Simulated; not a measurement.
NiPt: zone-centre modes

These are results of DFT PBE, scalar-relativistic, plane waves, PAW, not measurements. Settings: 420 eV plane-wave cutoff, Γ-centred 20×20×16 mesh, Gaussian smearing of 0.20 eV. Collinear spin, site moments 0.8, 0.3 μB. Phonons by linear response, acoustic sum rule imposed.

Relaxed structure:
```xyz
2
Lattice="2.7192 0.0000 0.0000 0.0000 2.7192 0.0000 0.0000 0.0000 3.6307" Properties=species:S:1:pos:R:3 pbc="T T T"
Ni    1.3596    1.3596    1.8154
Pt    0.0000    0.0000    0.0000
```

It was relaxed at this level from a Materials Project cell. In a metal, frequencies depend on the k mesh and the smearing, soft modes most. Spin–orbit coupling is left out, which matters for heavy elements.

(1) Is this structure stable against zone-centre distortions?

(2) List the optical modes at Γ (i marks imaginary ones).

Results:

(1) Yes, at Γ: no optical mode is imaginary. Strains and other wave vectors aren't tested by this run.

(2)
```tsv
frequency (THz)	degeneracy
5.14	2
6.94	1
```

The PBE phonon run behind this took 19 min on one thread of Intel Xeon Platinum 8259CL (Skylake/Cascade Lake), with a peak memory of 2.2 GiB. The host was shared with other jobs. The program was a development build.
